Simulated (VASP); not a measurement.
# LiTiS2 under changes of volume

One of the cells (16.121 Å³/atom); the others are scaled copies at fixed shape and fractional positions:

```
Ti S Li
1.0
     3.46107    0.00000    0.00000
    -1.73054    2.99738    0.00000
     0.00000    0.00000    6.21580
Ti S Li
1 2 1
Direct
  0.00000 0.00000 0.00000
  0.33333 0.66667 0.23707
  0.66667 0.33333 0.76293
  0.00000 0.00000 0.50000
```

The cell comes from a database or a generator and needn't be the stable form of this composition.

| Property | Result |
| --- | --- |
| Program | VASP 6.6.1 |
| Functional | PBE |
| Potentials or basis | VASP PAW PBE potentials, release 64 (Ti_sv, S, Li_sv) |
| Cutoff | 520 eV |
| k mesh | 9 × 9 × 5 |
| Occupations | fermi-dirac, width 0.05 eV |
| Spin | no spin polarisation |

| volume (Å³/atom) | energy over the lowest point (meV/atom) | largest force (eV/Å) |
| --- | --- | --- |
| 14.856 | 21.83 | 0.607 |
| 15.173 | 10.05 | 0.418 |
| 15.489 | 2.78 | 0.242 |
| 16.121 | 0.00 | 0.072 |
| 16.437 | ? | ? |
| 16.753 | 10.49 | 0.342 |

What does the run at 16.437 Å³/atom give?

Energy over the lowest point 3.75 meV/atom; largest force 0.212 eV/Å.

Worked out: A Birch-Murnaghan fit of order 3 (a polynomial in V^(-2/3)) to the other rows has its minimum at 15.92 Å³/atom with B0 = V·E''(V) = 90 GPa and B' = 4.0 at fixed shape and positions, which overstates the stiffness. It gives 3.75 meV/atom at 16.437 Å³/atom, against the run's 3.75.

Energies are extrapolated to zero smearing.

Caveats: the cutoff is under 1.25 times the usual one of these potentials, so pressure, stress and relaxed cells hold a basis-set (Pulay) error.

Cost: 6 timed runs behind this (PBE equation of state; inputs of 4 atoms) took 78 s to 1.8 min of wall time each (median 84 s), on one MPI rank of Intel Xeon Platinum 8488C (Sapphire Rapids). Launch command: `mpirun -np 1 vasp_std > vasp.out`. The hosts were shared with other jobs.
